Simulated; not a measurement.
InRh: relaxation of cell and atoms with r2SCAN

InRh:

```xyz
2
Lattice="3.1960 0.0000 0.0000 0.0000 3.1960 0.0000 0.0000 0.0000 3.1960" Properties=species:S:1:pos:R:3 pbc="T T T"
In    1.5980    1.5980    1.5980
Rh    0.0000    0.0000    0.0000
```

```yaml
Program: an electronic-structure code
Task: relaxation of cell and atoms
Functional: r2SCAN
Potentials_or_basis: built-in PAW
Cutoff: "500 eV (not typed: the program's choice for these potentials)"
k_mesh: 8 × 8 × 8
Occupations: fermi-dirac, width 0.05 eV
Spin: no spin polarisation
```

The relaxed volume is 16.45 Å³/atom and the relaxed cell is a = 3.204 Å, b = 3.204 Å, c = 3.204 Å, α = 90.00°, β = 90.00°, γ = 90.00°. The space group after relaxing (to 0.05 Å) is Pm-3m (No. 221), the energy gained by relaxing is 0.5 meV/atom and the ionic steps are 3. The pressure after relaxing is 0.0 GPa and the band gap on the k mesh is none (metal or under the smearing width).

The path:
```tsv
step	energy change (eV)	largest force (eV/Å)	volume (Å³)
1	0.0000	0.0000	32.65
2	-0.0009	0.0000	32.89
3	-0.0010	0.0000	32.89
```

Final structure:
```cif
data_structure
_symmetry_space_group_name_H-M 'P 1'
_symmetry_Int_Tables_number 1
_cell_length_a 3.2041
_cell_length_b 3.2041
_cell_length_c 3.2041
_cell_angle_alpha 90.000
_cell_angle_beta 90.000
_cell_angle_gamma 90.000
_cell_volume 32.89
loop_
_atom_site_label
_atom_site_type_symbol
_atom_site_fract_x
_atom_site_fract_y
_atom_site_fract_z
_atom_site_occupancy
In1 In 0.50000 0.50000 0.50000 1
Rh1 Rh 0.00000 0.00000 0.00000 1
```

Levels at points of the mesh, in eV from the Fermi level:
| k point | band 13 | band 14 | band 15 | band 16 | band 17 | band 18 |
| --- | --- | --- | --- | --- | --- | --- |
| (0.00, 0.00, 0.00) | -1.37 | -1.37 | -1.37 | 4.88 | 4.88 | 4.88 |
| (0.00, 0.00, -0.50) | -2.78 | -2.78 | -1.47 | 0.04 | 10.38 | 11.29 |
| (0.00, -0.50, -0.50) | -2.44 | -1.96 | -1.96 | -0.57 | 3.07 | 3.78 |
| (-0.50, -0.50, -0.50) | -0.51 | -0.51 | 0.61 | 4.38 | 4.38 | 4.38 |

Run time: 7.1 s on 2 threads of Intel(R) Xeon(R) Platinum 8259CL CPU @ 2.50GHz (Skylake/Cascade Lake), with other jobs on the host, peak memory 0.46 GiB.

Caveat: the plane-wave basis is chosen anew once the cell has moved, so the energies of steps on either side of that aren't comparable; the PAW data sets come from PBE, with cores solved anew for the run's functional, which leaves a small shift of forces and pressure. Zero-point motion and thermal expansion aren't in these numbers.
